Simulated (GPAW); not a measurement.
Crystal: MoSe2.

```
CELL_PARAMETERS angstrom
3.28800 0.00000 0.00000
-1.64400 2.84749 0.00000
0.00000 0.00000 12.90000
ATOMIC_POSITIONS crystal
Mo 0.66667 0.33333 0.75000
Mo 0.33333 0.66667 0.25000
Se 0.66667 0.33333 0.37500
Se 0.33333 0.66667 0.87500
Se 0.66667 0.33333 0.12500
Se 0.33333 0.66667 0.62500
```

| Item | Value |
| --- | --- |
| Program | GPAW 26.7.0 |
| Task | relaxation of cell and atoms |
| Functional | OLYP |
| Dispersion | D3(BJ) |
| Potentials or basis | PAW data sets generated in the run's folder for this functional |
| Cutoff | 600 eV |
| Basis | pw |
| k mesh | 6 × 6 × 2 |
| Occupations | fermi-dirac, width 0.05 eV |
| Spin | no spin polarisation |

At the start: pressure -4.2 GPa; volume 20.13 Å³/atom.

Problem. Where does the relaxation end?

Solution. Over 13 steps the energy falls by 74.3 meV/atom and the volume is 17.41 Å³/atom (-13.5 %); space group P6_3/mmc (No. 194, to 0.05 Å).

Step by step:
```
step  energy change (eV)  largest force (eV/Å)  pressure (GPa)  volume (Å³)
   1              0.0000                0.6103           -4.17       120.78
   2             -0.0365                0.4835           -4.52       120.33
   3             -0.2192                0.3515           -6.14       115.59
   4             -0.2591                0.4084           -5.44       113.58
   5             -0.3244                0.2252           -2.12       109.14
   6             -0.3411                0.0113           -0.38       108.10
   7             -0.3505                0.1947            0.52       107.86
   8             -0.3610                0.3138            1.03       107.62
   9             -0.3894                0.4850            1.82       106.62
  10             -0.4213                0.4836            2.07       105.04
  11             -0.4390                0.2551            1.18       104.35
  12             -0.4455                0.0377            0.08       104.49
  13             -0.4458                0.0003           -0.01       104.44
```

Final structure:
```xyz
6
Lattice="3.1723 0.0000 0.0000 -1.5861 2.7473 0.0000 0.0000 0.0000 11.9840" Properties=species:S:1:pos:R:3 pbc="T T T"
Mo    1.5861    0.9158    8.9880
Mo    0.0000    1.8315    2.9960
Se    1.5861    0.9158    4.6644
Se    0.0000    1.8315   10.6564
Se    1.5861    0.9158    1.3276
Se    0.0000    1.8315    7.3196
```

Caveat: the k mesh is coarse; the real-space grid changes only in steps as the cell moves; the volume moved by -14 % from the deposited cell, more than functionals usually miss.

The OLYP+D3(BJ) cell relaxation behind this (6 atoms in its input) took 8.3 min (wall time) on one thread of Arm Neoverse V2. The host was shared with other jobs.
